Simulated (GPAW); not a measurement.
## Equation of state of CrN under PBEsol

The structure is cubic, space group F-43m (No. 216). The conventional cell has a = 4.400 Å, b = 4.400 Å, c = 4.400 Å, α = 90.00°, β = 90.00°, γ = 90.00°. Cr (site symmetry -43m) has 4 N at 1.91 Å as nearest neighbours. N (site symmetry -43m) has 4 Cr at 1.91 Å as nearest neighbours.

The cell comes from a database or a generator and needn't be the stable form of this composition.

The cell was scaled at fixed shape and fractions and run with GPAW, PAW data sets generated for this functional, cutoff 800 eV; PBEsol, k mesh 10 × 10 × 10 on the cell of 2 atoms, fermi-dirac occupations of 0.05 eV, collinear spin, ferromagnetic start, no spin-orbit coupling. Energies are those that the program minimises, any entropy of the smearing included. For a metal such a mesh isn't converged to the digits shown. The magnetic state is the one that the start led to, which needn't be the lowest.

| V (Å³/atom) | energy over the lowest row (meV/atom) |
| --- | --- |
| 10.0072 | 11.33 |
| 10.2201 | 2.64 |
| 10.4330 | 0.00 |
| 10.6459 | ? |
| 10.8589 | 12.22 |
| 11.0718 | 26.06 |
| 11.2847 | 44.28 |

Question: Fit the third-order Birch-Murnaghan form, give V0, B0 and B′, and predict the energy left open.

Answer: With y = (V0/V)^(2/3), E = E0 + (9 V0 B0/16) [(y - 1)³ B′ + (y - 1)² (6 - 4y)]. Least squares through the rows shown give V0 = 10.4134 Å³/atom, E0 = 0.05 meV, B0 = 216.9 GPa (1 eV/Å³ = 160.218 GPa) and B′ = 3.02, with a largest miss of 0.10 meV, so B0 and B′ are loose. At V = 10.6459 the form with these constants gives 3.46 meV; the run gave 3.34 meV an atom.

Run time: the PBEsol equation of state behind this (2 atoms in its input) took 5.5 min of wall time on one thread of Arm Neoverse V1. The host was shared with other jobs.
